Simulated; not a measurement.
# Sn2Pt (Fm-3m): a series of runs

The runs below take Sn2Pt through band structure, with r2SCAN.

Program: an electronic-structure code. These are calculated values, not measurements. Logs are shortened: lines on timing, memory, paths and dates and some standing lists are left out, and cuts for length are marked.

### 1 Starting point

Symmetry: Fm-3m, No. 225, cubic system. The conventional cell has a = 6.425 Å, b = 6.425 Å, c = 6.425 Å, α = 90.00°, β = 90.00°, γ = 90.00°. Around Pt (site symmetry m-3m) lie 8 Sn at 2.78 Å. Sn (site symmetry -43m) has 4 Pt at 2.78 Å as nearest neighbours.

### 2 Band structure, r2SCAN

Input file input.yaml:

```yaml
crystal:
  lattice:
    - [0.0, 3.2125, 3.2125]
    - [3.2125, 0.0, 3.2125]
    - [3.2125, 3.2125, 0.0]
  atoms:
    - { symbol: Pt, position: [0.0, 0.0, 0.0] }
    - { symbol: Sn, position: [0.75, 0.75, 0.75] }
    - { symbol: Sn, position: [0.25, 0.25, 0.25] }
hamiltonian:
  xc: r2scan
  pseudopotentials: { kind: paw }
kpoints:
  mp_grid: { grid: [7, 7, 7] }
  band_path:
    path:
      - [[0.0, 0.0, 0.0], [0.5, 0.0, 0.5], [0.5, 0.25, 0.75], [0.375, 0.375, 0.75], [0.0, 0.0, 0.0], [0.5, 0.5, 0.5], [0.625, 0.25, 0.625], [0.5, 0.25, 0.75], [0.5, 0.5, 0.5], [0.375, 0.375, 0.75]]
      - [[0.625, 0.25, 0.625], [0.5, 0.0, 0.5]]
    npoints: 14
scf:
  occupations: { method: fermi_dirac, width: 0.05 }
  n_extra_bands: 7
output:
  forces: true
  stress: true
  eigenvalues: true
  fatbands: true
```

Potentials or basis: built-in PAW.

Started as:

```bash
dft run input.yaml --threads 2 --pin off --max-ram 5632MiB --backend cpu --events-out ev --progress --plain --runs-dir out
```

Log:

```text
Warning: RAYON_NUM_THREADS=2 ignored (pool sized by the plan → 2); use --threads N
scf.n_extra_bands = 7 over 23 filled bands (N_el = 46.0): the run solves 30 bands
Engine: dft, aarch64-unknown-linux-gnu
Pseudopotentials: kind: paw
Pseudopotential: Pt, paw, valence charge 18, recommended cutoff 500 eV (meta_gga), Pt.paw
Pseudopotential: Sn, paw, valence charge 14, recommended cutoff 500 eV (meta_gga), Sn.paw
Functional definition: r2SCAN
  parameter k0 = 0.174
  parameter k1 = 0.065
  parameter a1 = 4.9479
  exchange = r2scan_x(k0 = k0, k1 = k1, a1 = a1)
  correlation = r2scan_c
Crystal: 3 atoms, lattice volume = 66.307 Å³
Basis set: ecut = 500 eV, 1687 PW (Γ), exchange–correlation on 144×144×144 points (64 copies of the dense FFT grid, shifted against one another)
Bands: 30, of which v1, the nominal top of the filled ones, is band 23 counted from 1 (22 counted from 0)
Symmetry: 48 space group operations
Space group: Fm-3m (ITA 225), of the structure as read, at distance tolerance 4.0e-5 Å
k-points: 20 of 343
Non-local potential: Pt, projectors of the file, l = 0: 3, l = 1: 2, l = 2: 2, l = 3: 1
Non-local potential: Sn, projectors of the file, l = 0: 2, l = 1: 2, l = 2: 2, l = 3: 2
PAW form: soft (Blöchl's): semilocal exchange-correlation on the pseudo side does not see the compensation charge
PAW frozen core: Pt, regenerated for the run's functional (the file was generated under x = pbe(κ = 0.804, μ = 0.2195149727645171), c = pbe(β = 0.06672455060314922))
PAW frozen core: Sn, regenerated for the run's functional (the file was generated under x = pbe(κ = 0.804, μ = 0.2195149727645171), c = pbe(β = 0.06672455060314922))
PAW one-centre angular grid: Pt, 590 points (default); XC on 160 Gauss nodes
PAW one-centre angular grid: Sn, 590 points (default); XC on 249 of its mesh's 2787 points in the sphere
Initial density: superposition of atomic densities (neutral atoms: chi_scale 0, normalization atom), corrected by the library's trained network
Initial wavefunctions: pseudopotential atomic-orbital guess
Functional: x = r2scan, c = r2scan; τ floored in thin density (d = 2e-4 eV/Å³)
SCF iter   1: F=—  HF=-24615.368677 eV  |F-HF|=—  |Δ(HF+E_count)|=         —  Δρ=1.24e-2  dr2=1.65e-1  dr2_τ=2.97e-2  ethr=1.77e-3  ⟨swp⟩=6.5  Hψ=2660  notcnv=0  defer=1
preconditioner: auto → none  [insulator: Δε(μ)=0.149 eV  Ē_g=19.243 eV  σ=0.050 eV  W_gap=0.58  n_scr=14 (ndim 8)  ℏωp=28.1 eV  f_vac=0.042  D(μ)=0.71/eV (n_scr^D=0)  ε∞_Penn≈3.1]
SCF iter   2: F=—  HF=-24615.397964 eV  |F-HF|=—  |Δ(HF+E_count)|=   2.93e-2  Δρ=1.46e-2  dr2=2.21e-1  dr2_τ=3.64e-2  ethr=3.60e-4  ⟨swp⟩=2.5  Hψ=1035  notcnv=0  defer=33
preconditioner: auto → LDOS  [metal: Δε(μ)=0.032 eV  Ē_g=19.225 eV  σ=0.050 eV  W_gap=0.15  n_scr=14 (ndim 8)  ℏωp=28.1 eV  f_vac=0.044  D(μ)=1.33/eV (n_scr^D=8)  β→1.0]
SCF iter   3: F=—  HF=-24615.355366 eV  |F-HF|=—  |Δ(HF+E_count)|=   4.26e-2  Δρ=2.11e-3  dr2=2.14e-3  dr2_τ=5.09e-5  ethr=3.60e-4  ⟨swp⟩=2.0  Hψ=809  notcnv=0  defer=33
SCF iter   4: F=—  HF=-24615.355103 eV  |F-HF|=—  |Δ(HF+E_count)|=   2.62e-4  Δρ=4.10e-4  dr2=1.45e-4  dr2_τ=8.05e-6  ethr=4.66e-6  ⟨swp⟩=2.0  Hψ=868  notcnv=0  defer=33
SCF iter   5: F=—  HF=-24615.355099 eV  |F-HF|=—  |Δ(HF+E_count)|=   3.96e-6  Δρ=1.15e-4  dr2=1.35e-5  dr2_τ=6.64e-7  ethr=3.16e-7  ⟨swp⟩=2.2  Hψ=783  notcnv=0  defer=33
SCF iter   6: F=—  HF=-24615.355101 eV  |F-HF|=—  |Δ(HF+E_count)|=   1.94e-6  Δρ=2.92e-5  dr2=1.11e-6  dr2_τ=7.87e-8  ethr=2.94e-8  ⟨swp⟩=2.0  Hψ=739  notcnv=0  defer=33
SCF iter   7: F=-24615.355101 eV  HF=-24615.355101 eV  |F-HF|=2.56e-8  |Δ(HF+E_count)|=   2.06e-7  Δρ=5.73e-6  dr2=3.65e-8  dr2_τ=5.87e-10  ethr=2.17e-10  ⟨swp⟩=8.3  Hψ=2989  notcnv=0
SCF 1 converged in 7 iterations: F = -24615.355101 eV  dr2 = 3.65e-8
NSCF: frozen V_eff on 142 k-points
SCF converged after 7 iterations
Free energy (F): -24615.355101 eV
Harris-Foulkes:  -24615.355101 eV  (|F-HF|=2.56e-8)
Internal energy: -24615.347295 eV  (E = F + TS)
E sigma→0 (E₀):  -24615.351198 eV
Entropy (-TS):   -0.007806 eV (-2.602 meV/atom)
Fermi energy:    14.645614 eV
--- Per-component energies (eV) ---
  E_band       = -401.274816
  E_kinetic    = 1015.123906
  E_local      = -3796.267782  (includes V_loc(G=0)·N_el)
  E_nonlocal   = 136.181252
  E_hartree    = 1895.079397
  E_xc         = -1000.789715
  E_vxc        = -549.461296  (∫ρ·V_xc dr)
  E_paw        = -17802.742797  (= ΣΔE_a)
  E_vpaw       = -1032.370800  (= ΣTr[D̂ρ^β])
  E_aug_tail   = 0.000137  (compensation charges beyond the density's cutoff)
  E_vtau       = 35.370123  (kinetic-family band-sum trace: ∫τ·v_τ [+ j·A + Jᵃ·Aᵃ] dr)
  E_ewald      = -5063.170839
  E_core_change = 1.239145  (= ΣΔE_core)
  E_smearing   = -0.007806  (= −TS)
  E_closure    = 0.000000  (closes the sum)
  Σ components = -24615.355101   (vs F -24615.355101, Δ=0.00e0)
--- Forces (eV/Å), atoms counted from 1 ---
  atom   1  Pt    -0.00000000    -0.00000000     0.00000000
  atom   2  Sn     0.00000000     0.00000000     0.00000000
  atom   3  Sn    -0.00000000     0.00000000     0.00000000
  max |Σ_I F_I| component: 6.48e-17 eV/Å
--- Stress (GPa, compression-positive) ---
        3.224583      -0.000000       0.000000
       -0.000000       3.224583      -0.000000
        0.000000      -0.000000       3.224583
  P = ⅓ Tr σ = 3.2246 GPa (32.246 kbar)
--- Band table (eV; the first three rows and the last of 20) ---
  k-point 0: bands = ["-86.5672", "-40.2024", "-40.2024", "-40.2024", "-8.1889", "-8.1889", "-8.0798", "-8.0798", "-8.0798", "-7.9269", "-7.9269", "-7.9269", "-7.8011", "-7.8011", "2.1897", "8.9275", "8.9275", "8.9275", "10.6634", "10.6634", "11.8480", "17.1010", "17.1010", "17.1010", "17.3814", "17.3814", "17.3814", "18.8490", "18.8490", "18.8490"]
  k-point 1: bands = ["-86.5672", "-40.2025", "-40.2024", "-40.2024", "-8.1700", "-8.1700", "-8.0769", "-8.0719", "-8.0719", "-7.9339", "-7.9339", "-7.9317", "-7.8210", "-7.8210", "2.4445", "8.3040", "9.0373", "9.0373", "10.6118", "10.6118", "12.4268", "14.6788", "16.0044", "16.0044", "17.6745", "17.8332", "17.8332", "18.8499", "19.4415", "19.4415"]
  k-point 2: bands = ["-86.5672", "-40.2028", "-40.2024", "-40.2024", "-8.1171", "-8.1171", "-8.0628", "-8.0498", "-8.0498", "-7.9540", "-7.9540", "-7.9506", "-7.8760", "-7.8760", "3.1800", "7.1876", "9.2748", "9.2748", "10.5710", "10.5710", "11.6447", "14.3507", "14.7907", "14.7907", "16.8137", "17.6726", "17.6726", "19.7789", "20.9632", "20.9632"]
  k-point 19: bands = ["-86.5672", "-40.2029", "-40.2028", "-40.2025", "-8.1017", "-8.0911", "-8.0668", "-8.0369", "-8.0010", "-7.9941", "-7.9711", "-7.9489", "-7.9095", "-7.8890", "5.8894", "6.0052", "8.1126", "9.0279", "10.2571", "10.4483", "10.7720", "11.0575", "12.2675", "16.0461", "17.7001", "19.0716", "20.4442", "20.9035", "22.7355", "24.6444"]
```

It took 10 s on 2 threads of Arm Neoverse V2, shared host; peak memory 0.56 GiB.

What came out:

```yaml
Free_energy: -24615.3551 eV
Pressure: 3.2 GPa
Band_gap_on_the_k_mesh: none (metal or under the smearing width)
```

Levels at the corners of the path, in eV from the Fermi level:
```
point  band 19  band 20  band 21  band 22  band 23  band 24  band 25  band 26  band 27  band 28
    Γ    -3.98    -3.98    -2.80     2.46     2.46     2.46     2.74     2.74     2.74     4.20
    X    -4.25    -3.86    -3.86    -3.69    -3.69    -0.56     2.19     7.52     7.52     7.98
    W    -4.24    -4.00    -4.00    -3.85    -2.48     2.29     2.29     4.50     5.22     6.81
    K    -4.41    -4.38    -3.92    -3.27    -2.52     0.36     3.75     5.02     5.21     7.31
    Γ    -3.98    -3.98    -2.80     2.46     2.46     2.46     2.74     2.74     2.74     4.20
    L    -4.41    -3.92    -3.92    -0.84    -0.84     0.89     1.11     2.86     2.86     8.30
    U    -4.41    -4.38    -3.92    -3.27    -2.52     0.36     3.75     5.02     5.21     7.31
    W    -4.24    -4.00    -4.00    -3.85    -2.48     2.29     2.29     4.50     5.22     6.81
    L    -4.41    -3.92    -3.92    -0.84    -0.84     0.89     1.11     2.86     2.86     8.30
    K    -4.41    -4.38    -3.92    -3.27    -2.52     0.36     3.75     5.02     5.21     7.31
    U    -4.41    -4.38    -3.92    -3.27    -2.52     0.36     3.75     5.02     5.21     7.31
    X    -4.25    -3.86    -3.86    -3.69    -3.69    -0.56     2.19     7.52     7.52     7.98
```

Caveat: spin-orbit coupling is left out, which moves the levels of the heavy elements; the PAW data sets come from PBE, with cores solved anew for the run's functional, which leaves a small shift of forces and pressure.

[end of part 1 of 2]
